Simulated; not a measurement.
## BW: the effect of functional

BW:

```xyz
4
Lattice="1.6017 -4.2969 0.0000 1.6017 4.2969 0.0000 0.0000 0.0000 3.1359" Properties=species:S:1:pos:R:3 pbc="T T T"
W     1.6017    3.0541    0.7840
W     1.6017   -3.0541    2.3519
B     1.6017    0.5244    0.7840
B     1.6017   -0.5244    2.3519
```

The cell comes from a database or a generator and needn't be the stable form of this composition.

The cell isn't the ideal one: volume scaled by 1.04.

Alike in all runs:

* Program: an electronic-structure code
* Task: single point
* Potentials or basis: built-in PAW
* k mesh: 9 × 9 × 9
* Occupations: fermi-dirac, width 0.05 eV
* Spin: no spin polarisation

Q: One run gave: pressure -22.0 GPa; largest force 0.13 eV/Å. Which functional did it use?
A. LDA
B. PBEsol
C. r2SCAN

A: A.

| functional | cutoff | pressure (GPa) | largest force (eV/Å) |
| --- | --- | --- | --- |
| LDA | 420 eV (not typed: the program's choice for these potentials) | -22.0 | 0.13 |
| PBEsol | 420 eV (not typed: the program's choice for these potentials) | -16.3 | 0.10 |
| r2SCAN | 500 eV (not typed: the program's choice for these potentials) | -14.0 | 0.11 |

Caveats: the PAW data sets come from PBE, with cores solved anew for the run's functional, which leaves a small shift of forces and pressure.

Runs at the PBE level aren't shown here.

Wall times with 4 atoms in the input: LDA single point, 4.8 s; PBEsol single point, 6.9 s; r2SCAN single point, 12 s. They ran on one thread of Intel Xeon at 2.3 GHz. Launch command: `dft run input.yaml --threads 1 --pin off --max-ram 3584MiB --backend cpu --events-out ev --progress --plain --runs-dir out`. This isn't a like-for-like benchmark. The hosts were shared, so the times are rough. The program was a development build.
